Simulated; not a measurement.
**TaNi2: a stretch of c alone**

How does TaNi2 answer a stretch of c alone between -6 and +6 %? At each strain the rest of the cell is held and the atoms relax, within the symmetry that is left.

Program: an electronic-structure code. Level of theory: DFT PBEsol, scalar-relativistic, plane waves, PAW. These are calculated values, not measurements.

2 further runs of the same task are left out: 2 set aside as unsound or not needed.

## 1. The starting structure

It takes space group I4/mmm (No. 139, tetragonal). Conventional cell: a = 3.136 Å, b = 3.136 Å, c = 7.793 Å, α = 90.00°, β = 90.00°, γ = 90.00°. Ta (site symmetry 4/mmm) is surrounded by 10 Ni at 2.57 to 2.60 Å. Ni (site symmetry 4mm) is surrounded by 5 Ta at 2.57 to 2.60 Å and 5 Ni at 2.57 to 2.60 Å.

Coordinates:

```cif
data_structure
_symmetry_space_group_name_H-M 'P 1'
_symmetry_Int_Tables_number 1
_cell_length_a 3.1357
_cell_length_b 3.1357
_cell_length_c 7.7932
_cell_angle_alpha 90.000
_cell_angle_beta 90.000
_cell_angle_gamma 90.000
_cell_volume 76.63
loop_
_atom_site_label
_atom_site_type_symbol
_atom_site_fract_x
_atom_site_fract_y
_atom_site_fract_z
_atom_site_occupancy
Ta1 Ta 0.00000 0.00000 0.00000 1
Ta2 Ta 0.50000 0.50000 0.50000 1
Ni1 Ni 0.00000 0.00000 0.33342 1
Ni2 Ni 0.50000 0.50000 0.16658 1
Ni3 Ni 0.50000 0.50000 0.83342 1
Ni4 Ni 0.00000 0.00000 0.66658 1
```

It goes back to an entry of the Materials Project, which need not be the stable form.

The unstrained cell comes from an earlier run at this level (6 atoms, E(σ→0) -42835.0052 eV, gap none (metal)).

## 2. At -2.0 %

input.yaml reads:

```yaml
crystal:
  lattice:
    - [3.1357013565, 0.0, 0.0]
    - [0.0, 3.1357013565, 0.0]
    - [0.0, 0.0, 7.6373364517]
  atoms:
    - { symbol: Ta, position: [0.0, 0.0, 0.0] }
    - { symbol: Ta, position: [0.5, 0.5, 0.5] }
    - { symbol: Ni, position: [0.0, 0.0, 0.3334249854] }
    - { symbol: Ni, position: [0.5, 0.5, 0.1665750146] }
    - { symbol: Ni, position: [0.5, 0.5, 0.8334249854] }
    - { symbol: Ni, position: [0.0, 0.0, 0.6665750146] }
basis:
  ecutwfc: 420
kpoints:
  mp_grid: { grid: [12, 12, 6] }
hamiltonian:
  xc: pbesol
scf:
  occupations: { method: gaussian, width: 0.1 }
output:
  forces: true
  stress: true
  eigenvalues: true
relax:
  adjacent_minimum: "off"
  f_tol: 0.008
  max_steps: 40
```

The program printed, shortened:

```text
Warning: output.stress: scf.convergence.dr2_threshold = 6.4e-8 eV (the default of a walk held to its f_tol) is looser than the 6e-10 eV advised for a printed stress (1e-10 eV for each atom of the cell: 6). What an SCF threshold leaves in a stress goes as its square root, and in the free [...]
Warning: RAYON_NUM_THREADS=1 ignored (pool sized by the plan → 1); use --threads N
[...]
Pseudopotentials: kind: paw
Pseudopotential: Ta, paw, valence charge 13, recommended cutoff 420 eV (normal), Ta.paw
Pseudopotential: Ni, paw, valence charge 18, recommended cutoff 420 eV (normal), Ni.paw
Functional definition: PBEsol
[...]
Crystal: 6 atoms, lattice volume = 75.095 Å³
Basis set: ecut = 420 eV, 1465 PW (Γ), exchange–correlation on 48×48×108 points (8 copies of the dense FFT grid, shifted against one another)
Bands: 59, of which v1, the nominal top of the filled ones, is band 49 counted from 1 (48 counted from 0)
Symmetry: 32 space group operations
Space group: I4/mmm (ITA 139), of the structure as read, at distance tolerance 4.2e-5 Å
k-points: 112 of 864
[...]
SCF iter   1: F=—  HF=-42835.001690 eV  |F-HF|=—  |Δ(HF+E_count)|=         —  Δρ=2.51e-2  dr2=2.94e-1  ethr=1.77e-3  ⟨swp⟩=5.5  Hψ=21461  notcnv=0  defer=24
[...]
relax step   1: F+E_penalty+E_count = -42834.96838958 eV  Δ(F+E_penalty+E_count) = +0.000e0 eV  max|allowed force component| = 4.157e-2 eV/Å  Δτ_max = 0.0000 Å  (6 SCF iters, dr2 threshold 1.60e-6 eV, accepted)
[...]
relax step   2: F+E_penalty+E_count = -42834.96855126 eV  Δ(F+E_penalty+E_count) = -1.617e-4 eV  max|allowed force component| = 2.019e-2 eV/Å  Δτ_max = 0.0013 Å  (6 SCF iters, dr2 threshold 1.08e-7 eV, accepted)
[...]
relax step   3: F+E_penalty+E_count = -42834.96860061 eV  Δ(F+E_penalty+E_count) = -4.935e-5 eV  max|allowed force component| = 1.489e-4 eV/Å  Δτ_max = 0.0012 Å  (6 SCF iters, accepted)
SCF converged after 6 iterations
Free energy (F): -42834.968601 eV
[...]
E sigma→0 (E₀):  -42834.961801 eV
Entropy (-TS):   -0.013600 eV (-2.267 meV/atom)
Fermi energy:    19.876301 eV
[...]
--- Forces (eV/Å), atoms counted from 1 ---
  atom   1  Ta     0.00000000     0.00000000     0.00000000
  atom   2  Ta     0.00000000     0.00000000     0.00000000
  atom   3  Ni     0.00000000     0.00000000     0.00014893
  atom   4  Ni     0.00000000     0.00000000    -0.00014893
  atom   5  Ni     0.00000000     0.00000000     0.00014893
  atom   6  Ni     0.00000000     0.00000000    -0.00014893
[...]
--- Stress (GPa, compression-positive) ---
        3.302259       0.000000       0.000000
        0.000000       3.302259       0.000000
        0.000000       0.000000       9.319175
  P = ⅓ Tr σ = 5.3079 GPa (53.079 kbar)
--- Band table (eV; the first three rows and the last of 112) ---
[...]
--- Relaxed structure (3 steps of the walk, 3 accepted, 0 SCFs on fresh bases) ---
  F+E_penalty+E_count = -42834.96860061 eV   max|allowed force component| = 1.489e-4 eV/Å
  atoms:
    - { symbol: Ta, position: [2.399196540087551e-37, -2.199263495080255e-37, -4.732025706179153e-21] }
    - { symbol: Ta, position: [0.5, 0.5, 0.5] }
    - { symbol: Ni, position: [-1.1995982700437755e-37, -2.199263495080255e-37, 0.33309283508883547] }
    - { symbol: Ni, position: [0.5, 0.5, 0.16690716491116453] }
    - { symbol: Ni, position: [0.5, 0.5, 0.8330928350888355] }
    - { symbol: Ni, position: [-3.5987948101313265e-37, 1.999330450072959e-38, 0.6669071649111648] }
```

Run time: 92 s. Hardware: 1 thread of an Arm CPU, shared host; peak memory 0.59 GiB.

Step by step:

```csv
step,energy from step 1 (eV/cell),largest force component (eV/Å)
1,0.0000,0.0416
2,-0.0002,0.0202
3,-0.0002,0.0001
```

Step 1 is the start.

The cell is held at each strain. Atoms start from the nearest strain of the same sign that is done.

## 3. The cell strained by +2.0 %

input.yaml: that of step 2 with these lines changed.

```diff
@@ -4,3 +4,3 @@
     - [0.0, 3.1357013565, 0.0]
-    - [0.0, 0.0, 7.6373364517]
+    - [0.0, 0.0, 7.9490644702]
   atoms:
```

The program printed, shortened:

```text
Warning: output.stress: scf.convergence.dr2_threshold = 6.4e-8 eV (the default of a walk held to its f_tol) is looser than the 6e-10 eV advised for a printed stress (1e-10 eV for each atom of the cell: 6). What an SCF threshold leaves in a stress goes as its square root, and in the free [...]
Warning: RAYON_NUM_THREADS=1 ignored (pool sized by the plan → 1); use --threads N
[...]
[... 4 set-up lines as earlier in the session ...]
[...]
Crystal: 6 atoms, lattice volume = 78.160 Å³
Basis set: ecut = 420 eV, 1539 PW (Γ), exchange–correlation on 48×48×108 points (8 copies of the dense FFT grid, shifted against one another)
Bands: 59, of which v1, the nominal top of the filled ones, is band 49 counted from 1 (48 counted from 0)
[... 1 set-up line as earlier in the session ...]
Space group: I4/mmm (ITA 139), of the structure as read, at distance tolerance 4.3e-5 Å
[...]
  atom   1  Ta    -0.00000000    -0.00000000     0.00000000
  atom   2  Ta     0.00000000    -0.00000000     0.00000000
  atom   3  Ni    -0.00000000     0.00000000    -0.00005483
  atom   4  Ni     0.00000000    -0.00000000     0.00005483
  atom   5  Ni    -0.00000000     0.00000000    -0.00005483
  atom   6  Ni     0.00000000    -0.00000000     0.00005483
[...]
--- Stress (GPa, compression-positive) ---
       -3.019717       0.000000       0.000000
       -0.000000      -3.019717       0.000000
        0.000000       0.000000      -7.746502
  P = ⅓ Tr σ = -4.5953 GPa (-45.953 kbar)
--- Band table (eV; the first three rows and the last of 112) ---
[...]
--- Relaxed structure (3 steps of the walk, 3 accepted, 0 SCFs on fresh bases) ---
  F+E_penalty+E_count = -42834.97402885 eV   max|allowed force component| = 5.483e-5 eV/Å
  atoms:
    - { symbol: Ta, position: [1.0421509971005299e-36, 3.0989621976130867e-37, 0.0] }
    - { symbol: Ta, position: [0.5, 0.5, 0.5] }
    - { symbol: Ni, position: [-9.371861484716995e-37, -1.8493806663174873e-37, 0.333831575348199] }
    - { symbol: Ni, position: [0.5, 0.5, 0.166168424651801] }
    - { symbol: Ni, position: [0.5, 0.5, 0.833831575348199] }
    - { symbol: Ni, position: [-4.5734684045418935e-37, -6.497823962737116e-38, 0.666168424651801] }
```

Wall time 96 s (1 thread of an Arm CPU, shared host); peak memory 0.61 GiB.

The steps of the relaxation:

```
step  energy from step 1 (eV/cell)  largest force component (eV/Å)
   1                        0.0000                          0.0396
   2                       -0.0002                          0.0199
   3                       -0.0003                          0.0001
```

Step 1 is the start.

## 4. The cell strained by -4.0 %

input.yaml reads:

```yaml
crystal:
  lattice:
    - [3.1357013565, 0.0, 0.0]
    - [0.0, 3.1357013565, 0.0]
    - [0.0, 0.0, 7.4814724425]
  atoms:
    - { symbol: Ta, position: [0.0, 0.0, 0.0] }
    - { symbol: Ta, position: [0.5, 0.5, 0.5] }
    - { symbol: Ni, position: [0.0, 0.0, 0.3330928351] }
    - { symbol: Ni, position: [0.5, 0.5, 0.1669071649] }
    - { symbol: Ni, position: [0.5, 0.5, 0.8330928351] }
    - { symbol: Ni, position: [0.0, 0.0, 0.6669071649] }
basis:
  ecutwfc: 420
kpoints:
  mp_grid: { grid: [12, 12, 6] }
hamiltonian:
  xc: pbesol
scf:
  occupations: { method: gaussian, width: 0.1 }
output:
  forces: true
  stress: true
  eigenvalues: true
relax:
  adjacent_minimum: "off"
  f_tol: 0.008
  max_steps: 40
```

The program printed, shortened:

```text
Warning: output.stress: scf.convergence.dr2_threshold = 6.4e-8 eV (the default of a walk held to its f_tol) is looser than the 6e-10 eV advised for a printed stress (1e-10 eV for each atom of the cell: 6). What an SCF threshold leaves in a stress goes as its square root, and in the free [...]
Warning: RAYON_NUM_THREADS=1 ignored (pool sized by the plan → 1); use --threads N
[...]
[... 4 set-up lines as earlier in the session ...]
[...]
Crystal: 6 atoms, lattice volume = 73.562 Å³
Basis set: ecut = 420 eV, 1449 PW (Γ), exchange–correlation on 48×48×108 points (8 copies of the dense FFT grid, shifted against one another)
Bands: 59, of which v1, the nominal top of the filled ones, is band 49 counted from 1 (48 counted from 0)
[... 2 set-up lines as earlier in the session ...]
[...]
  atom   2  Ta     0.00000000    -0.00000000     0.00000000
  atom   3  Ni     0.00000000    -0.00000000     0.00024689
  atom   4  Ni    -0.00000000    -0.00000000    -0.00024689
  atom   5  Ni     0.00000000    -0.00000000     0.00024689
  atom   6  Ni    -0.00000000    -0.00000000    -0.00024689
[...]
--- Stress (GPa, compression-positive) ---
        7.054403       0.000000       0.000000
        0.000000       7.054403      -0.000000
        0.000000      -0.000000      20.263786
  P = ⅓ Tr σ = 11.4575 GPa (114.575 kbar)
--- Band table (eV; the first three rows and the last of 112) ---
[...]
--- Relaxed structure (3 steps of the walk, 3 accepted, 0 SCFs on fresh bases) ---
  F+E_penalty+E_count = -42834.82856161 eV   max|allowed force component| = 2.469e-4 eV/Å
  atoms:
    - { symbol: Ta, position: [1.3375520710988098e-35, 2.1592768860787958e-36, 0.0] }
    - { symbol: Ta, position: [0.5, 0.5, 0.5000000000000001] }
    - { symbol: Ni, position: [-4.7384131666729134e-36, -1.1995982700437754e-36, 0.3329427996844551] }
    - { symbol: Ni, position: [0.5, 0.5, 0.1670572003155449] }
    - { symbol: Ni, position: [0.5, 0.5, 0.8329427996844553] }
    - { symbol: Ni, position: [-6.657770398742953e-36, -1.0796384430393979e-36, 0.667057200315545] }
```

Wall time 93 s (1 thread of an Arm CPU, shared host); peak memory 0.6 GiB.

Relaxation path:

```
step  energy from step 1 (eV/cell)  largest force component (eV/Å)
   1                        0.0000                          0.0210
   2                        0.0000                          0.0102
   3                        0.0000                          0.0002
```

Step 1 is the start.

## 5. At +4.0 %

input.yaml reads:

```yaml
crystal:
  lattice:
    - [3.1357013565, 0.0, 0.0]
    - [0.0, 3.1357013565, 0.0]
    - [0.0, 0.0, 8.1049284794]
  atoms:
    - { symbol: Ta, position: [0.0, 0.0, 0.0] }
    - { symbol: Ta, position: [0.5, 0.5, 0.5] }
    - { symbol: Ni, position: [0.0, 0.0, 0.3338315753] }
    - { symbol: Ni, position: [0.5, 0.5, 0.1661684247] }
    - { symbol: Ni, position: [0.5, 0.5, 0.8338315753] }
    - { symbol: Ni, position: [0.0, 0.0, 0.6661684247] }
basis:
  ecutwfc: 420
kpoints:
  mp_grid: { grid: [12, 12, 6] }
hamiltonian:
  xc: pbesol
scf:
  occupations: { method: gaussian, width: 0.1 }
output:
  forces: true
  stress: true
  eigenvalues: true
relax:
  adjacent_minimum: "off"
  f_tol: 0.008
  max_steps: 40
```

The program printed, shortened:

```text
Warning: output.stress: scf.convergence.dr2_threshold = 6.4e-8 eV (the default of a walk held to its f_tol) is looser than the 6e-10 eV advised for a printed stress (1e-10 eV for each atom of the cell: 6). What an SCF threshold leaves in a stress goes as its square root, and in the free [...]
Warning: RAYON_NUM_THREADS=1 ignored (pool sized by the plan → 1); use --threads N
[...]
[... 4 set-up lines as earlier in the session ...]
[...]
Crystal: 6 atoms, lattice volume = 79.693 Å³
Basis set: ecut = 420 eV, 1595 PW (Γ), exchange–correlation on 48×48×120 points (8 copies of the dense FFT grid, shifted against one another)
Bands: 59, of which v1, the nominal top of the filled ones, is band 49 counted from 1 (48 counted from 0)
[... 2 set-up lines as earlier in the session ...]
[...]
  atom   2  Ta     0.00000000     0.00000000     0.00000000
  atom   3  Ni     0.00000000     0.00000000    -0.00027985
  atom   4  Ni     0.00000000     0.00000000     0.00027985
  atom   5  Ni     0.00000000     0.00000000    -0.00027985
  atom   6  Ni     0.00000000     0.00000000     0.00027985
[...]
--- Stress (GPa, compression-positive) ---
       -5.720608       0.000000       0.000000
        0.000000      -5.720608       0.000000
        0.000000       0.000000     -14.145206
  P = ⅓ Tr σ = -8.5288 GPa (-85.288 kbar)
--- Band table (eV; the first three rows and the last of 112) ---
[...]
--- Relaxed structure (3 steps of the walk, 3 accepted, 0 SCFs on fresh bases) ---
  F+E_penalty+E_count = -42834.86829607 eV   max|allowed force component| = 2.798e-4 eV/Å
  atoms:
    - { symbol: Ta, position: [1.2795714880466938e-36, 2.1992634950802546e-37, 8.91804844621131e-21] }
    - { symbol: Ta, position: [0.5, 0.5, 0.5] }
    - { symbol: Ni, position: [-1.119625052040857e-36, -2.5991295850948474e-37, 0.33445550713819916] }
    - { symbol: Ni, position: [0.5, 0.5, 0.1655444928618008] }
    - { symbol: Ni, position: [0.5, 0.5, 0.8344555071381993] }
    - { symbol: Ni, position: [-3.998660900145919e-37, 3.9986609001459176e-38, 0.6655444928618008] }
```

Run time: 97 s. Hardware: 1 thread of an Arm CPU, shared host; peak memory 0.61 GiB.

Step by step:

| step | energy from step 1 (eV/cell) | largest force component (eV/Å) |
| --- | --- | --- |
| 1 | 0.0000 | 0.0533 |
| 2 | -0.0004 | 0.0277 |
| 3 | -0.0005 | 0.0003 |

Step 1 is the start.

## 6. At -6.0 %

input.yaml reads:

```yaml
crystal:
  lattice:
    - [3.1357013565, 0.0, 0.0]
    - [0.0, 3.1357013565, 0.0]
    - [0.0, 0.0, 7.3256084333]
  atoms:
    - { symbol: Ta, position: [0.0, 0.0, 0.0] }
    - { symbol: Ta, position: [0.5, 0.5, 0.5] }
    - { symbol: Ni, position: [0.0, 0.0, 0.3329427997] }
    - { symbol: Ni, position: [0.5, 0.5, 0.1670572003] }
    - { symbol: Ni, position: [0.5, 0.5, 0.8329427997] }
    - { symbol: Ni, position: [0.0, 0.0, 0.6670572003] }
basis:
  ecutwfc: 420
kpoints:
  mp_grid: { grid: [12, 12, 6] }
hamiltonian:
  xc: pbesol
scf:
  occupations: { method: gaussian, width: 0.1 }
output:
  forces: true
  stress: true
  eigenvalues: true
relax:
  adjacent_minimum: "off"
  f_tol: 0.008
  max_steps: 40
```

The program printed, shortened:

```text
Warning: output.stress: scf.convergence.dr2_threshold = 6.4e-8 eV (the default of a walk held to its f_tol) is looser than the 6e-10 eV advised for a printed stress (1e-10 eV for each atom of the cell: 6). What an SCF threshold leaves in a stress goes as its square root, and in the free [...]
Warning: RAYON_NUM_THREADS=1 ignored (pool sized by the plan → 1); use --threads N
[...]
[... 4 set-up lines as earlier in the session ...]
[...]
Crystal: 6 atoms, lattice volume = 72.030 Å³
Basis set: ecut = 420 eV, 1417 PW (Γ), exchange–correlation on 48×48×100 points (8 copies of the dense FFT grid, shifted against one another)
Bands: 59, of which v1, the nominal top of the filled ones, is band 49 counted from 1 (48 counted from 0)
[... 2 set-up lines as earlier in the session ...]
[...]
  atom   1  Ta    -0.00000000     0.00000000     0.00000000
  atom   2  Ta    -0.00000000    -0.00000000     0.00000000
  atom   3  Ni     0.00000000     0.00000000    -0.00370109
  atom   4  Ni     0.00000000     0.00000000     0.00370109
  atom   5  Ni     0.00000000     0.00000000    -0.00370109
  atom   6  Ni     0.00000000     0.00000000     0.00370109
[...]
--- Stress (GPa, compression-positive) ---
       11.272973       0.000000       0.000000
        0.000000      11.272973       0.000000
        0.000000       0.000000      33.150990
  P = ⅓ Tr σ = 18.5656 GPa (185.656 kbar)
--- Band table (eV; the first three rows and the last of 112) ---
[...]
--- Relaxed structure (2 steps of the walk, 2 accepted, 0 SCFs on fresh bases) ---
  F+E_penalty+E_count = -42834.57475922 eV   max|allowed force component| = 3.701e-3 eV/Å
  atoms:
    - { symbol: Ta, position: [0.0, 0.0, 0.0] }
    - { symbol: Ta, position: [0.5000000000000001, 0.5000000000000001, 0.49999999999999994] }
    - { symbol: Ni, position: [0.0, 0.0, 0.3329427997] }
    - { symbol: Ni, position: [0.5000000000000001, 0.5000000000000001, 0.1670572003] }
    - { symbol: Ni, position: [0.5000000000000001, 0.5000000000000001, 0.8329427997] }
    - { symbol: Ni, position: [0.0, 0.0, 0.6670572003] }
```

Run time: 57 s. Hardware: 1 thread of an Arm CPU, shared host; peak memory 0.6 GiB.

Relaxation path:

```
step  E - E(step 1) (eV/cell)  largest force component (eV/Å)
   1                   0.0000                          0.0034
   2                   0.0000                          0.0037
```

Step 1 is the start.

## 7. Strain +6.0 %

input.yaml reads:

```yaml
crystal:
  lattice:
    - [3.1357013565, 0.0, 0.0]
    - [0.0, 3.1357013565, 0.0]
    - [0.0, 0.0, 8.2607924886]
  atoms:
    - { symbol: Ta, position: [0.0, 0.0, 0.0] }
    - { symbol: Ta, position: [0.5, 0.5, 0.5] }
    - { symbol: Ni, position: [0.0, 0.0, 0.3344555071] }
    - { symbol: Ni, position: [0.5, 0.5, 0.1655444929] }
    - { symbol: Ni, position: [0.5, 0.5, 0.8344555071] }
    - { symbol: Ni, position: [0.0, 0.0, 0.6655444929] }
basis:
  ecutwfc: 420
kpoints:
  mp_grid: { grid: [12, 12, 6] }
hamiltonian:
  xc: pbesol
scf:
  occupations: { method: gaussian, width: 0.1 }
output:
  forces: true
  stress: true
  eigenvalues: true
relax:
  adjacent_minimum: "off"
  f_tol: 0.008
  max_steps: 40
```

The program printed, shortened:

```text
Warning: output.stress: scf.convergence.dr2_threshold = 6.4e-8 eV (the default of a walk held to its f_tol) is looser than the 6e-10 eV advised for a printed stress (1e-10 eV for each atom of the cell: 6). What an SCF threshold leaves in a stress goes as its square root, and in the free [...]
Warning: RAYON_NUM_THREADS=1 ignored (pool sized by the plan → 1); use --threads N
[...]
[... 4 set-up lines as earlier in the session ...]
[...]
Crystal: 6 atoms, lattice volume = 81.225 Å³
Basis set: ecut = 420 eV, 1635 PW (Γ), exchange–correlation on 48×48×120 points (8 copies of the dense FFT grid, shifted against one another)
Bands: 59, of which v1, the nominal top of the filled ones, is band 49 counted from 1 (48 counted from 0)
[... 2 set-up lines as earlier in the session ...]
[...]
  atom   2  Ta     0.00000000    -0.00000000     0.00000000
  atom   3  Ni    -0.00000000     0.00000000    -0.00046665
  atom   4  Ni    -0.00000000     0.00000000     0.00046665
  atom   5  Ni    -0.00000000     0.00000000    -0.00046665
  atom   6  Ni    -0.00000000     0.00000000     0.00046665
[...]
--- Stress (GPa, compression-positive) ---
       -8.159804      -0.000000       0.000000
        0.000000      -8.159804       0.000000
        0.000000       0.000000     -19.370155
  P = ⅓ Tr σ = -11.8966 GPa (-118.966 kbar)
--- Band table (eV; the first three rows and the last of 112) ---
[...]
--- Relaxed structure (3 steps of the walk, 3 accepted, 0 SCFs on fresh bases) ---
  F+E_penalty+E_count = -42834.70710051 eV   max|allowed force component| = 4.667e-4 eV/Å
  atoms:
    - { symbol: Ta, position: [3.678768028134245e-36, 1.1995982700437754e-36, -8.749783381208823e-21] }
    - { symbol: Ta, position: [0.5, 0.5, 0.5] }
    - { symbol: Ni, position: [-7.597455710277245e-37, -2.399196540087551e-37, 0.335227748085544] }
    - { symbol: Ni, position: [0.5, 0.5, 0.16477225191445605] }
    - { symbol: Ni, position: [0.5, 0.5, 0.835227748085544] }
    - { symbol: Ni, position: [-2.679102803097765e-36, 5.997991350218877e-37, 0.664772251914456] }
```

Run time: 98 s. Hardware: 1 thread of an Arm CPU, shared host; peak memory 0.62 GiB.

Relaxation path:

| step | energy from step 1 (eV/cell) | largest force component (eV/Å) |
| --- | --- | --- |
| 1 | 0.0000 | 0.0580 |
| 2 | -0.0005 | 0.0311 |
| 3 | -0.0007 | 0.0005 |

Step 1 is the start.

## 8. Energy and stress against strain (a metal throughout)

```
strain (%)  ΔE (meV/atom)  a (Å)  b (Å)  c (Å)    σxx    σyy     σzz
      -6.0           72.8  3.136  3.136  7.326  11.27  11.27   33.15
      -4.0           30.6  3.136  3.136  7.481   7.05   7.05   20.26
      -2.0            7.2  3.136  3.136  7.637   3.30   3.30    9.32
      +0.0            0.0  3.136  3.136  7.793  -0.02  -0.02    0.04
      +2.0            6.4  3.136  3.136  7.949  -3.02  -3.02   -7.75
      +4.0           24.1  3.136  3.136  8.105  -5.72  -5.72  -14.15
      +6.0           50.9  3.136  3.136  8.261  -8.16  -8.16  -19.37
```

ΔE is over the unstrained cell. Stress in GPa, positive in compression, on the Cartesian axes of the input. 

## 9. Outcome

| quantity | value |
| --- | --- |
| largest energy cost | 72.8 meV/atom at -6.0 % |
| (1/V) d²E/dε² at zero strain, cubic fit | 432 GPa |

The curvature of the energy, 432 GPa, is the elastic constant along c at held a and b. Compression by 6 % costs 72.8 meV/atom and stretching 50.9. The runs treat Ta without spin-orbit coupling. Spin polarisation is off in the runs that give these values; a magnetic solution could lie lower.
